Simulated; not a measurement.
Ga$_{2}$Pt: do energies and stresses tell the same story?

Method: DFT PBEsol, scalar-relativistic, plane waves, PAW.

Settings: cutoff 420 eV, Γ-centred mesh 12×12×12 on the computed 3-atom cell, Gaussian smearing of 0.10 eV; no spin polarisation.

Relaxed cell: Fm-3m, a = 5.919 Å, b = 5.919 Å, c = 5.919 Å, α = 90.00°, β = 90.00°, γ = 90.00°, 3 atoms in the primitive cell. Whether it is the stable form of this composition wasn't checked.

Energies at zero smearing and pressures from the stress tensor, at volumes with shape and atoms relaxed:
```json
{"V (Å³/atom)": "15.210", "E − E(first) (meV/atom)": "0.00", "P (GPa)": "23.54"}
{"V (Å³/atom)": "15.729", "E − E(first) (meV/atom)": "-63.46", "P (GPa)": "15.94"}
{"V (Å³/atom)": "16.248", "E − E(first) (meV/atom)": "-104.41", "P (GPa)": "9.62"}
{"V (Å³/atom)": "16.766", "E − E(first) (meV/atom)": "-126.74", "P (GPa)": "4.37"}
{"V (Å³/atom)": "17.285", "E − E(first) (meV/atom)": "-133.58", "P (GPa)": "0.00"}
{"V (Å³/atom)": "17.803", "E − E(first) (meV/atom)": "-127.54", "P (GPa)": "-3.61"}
{"V (Å³/atom)": "18.322", "E − E(first) (meV/atom)": "-110.87", "P (GPa)": "-6.50"}
{"V (Å³/atom)": "19.013", "E − E(first) (meV/atom)": "-75.79", "P (GPa)": "-9.43"}
```

**Question.** Check P = −dE/dV between neighbouring volumes, and get the bulk modulus from the pressures alone.

**Answer.** With 1 eV/Å³ = 160.2 GPa:
| middle V (Å³/atom) | −ΔE/ΔV (GPa) | mean P (GPa) |
| --- | --- | --- |
| 15.470 | 19.608 | 19.739 |
| 15.988 | 12.654 | 12.781 |
| 16.507 | 6.898 | 6.993 |
| 17.025 | 2.115 | 2.182 |
| 17.544 | -1.869 | -1.804 |
| 18.062 | -5.150 | -5.054 |
| 18.667 | -8.128 | -7.969 |

The two differ by 0.16 GPa at most. The mean of two end pressures misses the average over a step by about ΔV² P″/12, up to 0.11 GPa here; with that taken off 0.07 GPa remains. The stress is the derivative of the free energy, not of the energy at zero smearing, and with free energies 0.01 GPa remains. Around V = 17.285 Å³/atom, the two neighbours give B = −V ΔP/ΔV = 17.285 × 7.97 / 1.037 = 132.9 GPa, against B0 = 131.1 GPa from the Birch–Murnaghan fit of the energies.

Spin–orbit coupling is left out, which can shift energies with elements as heavy as these.

Wall time of the runs with 3 atoms in the input, where recorded: PBEsol single point (8 runs), 4.8 to 40 s each; PBEsol cell relaxation, 21 s. They ran on one thread of Arm Neoverse V1. Launch command: `dft run input.yaml --threads 1 --pin off --max-ram 2560MiB --backend cpu --events-out ev --progress --plain --runs-dir out`. This isn't a like-for-like benchmark. The hosts were shared, so the times are rough. The program was a development build.
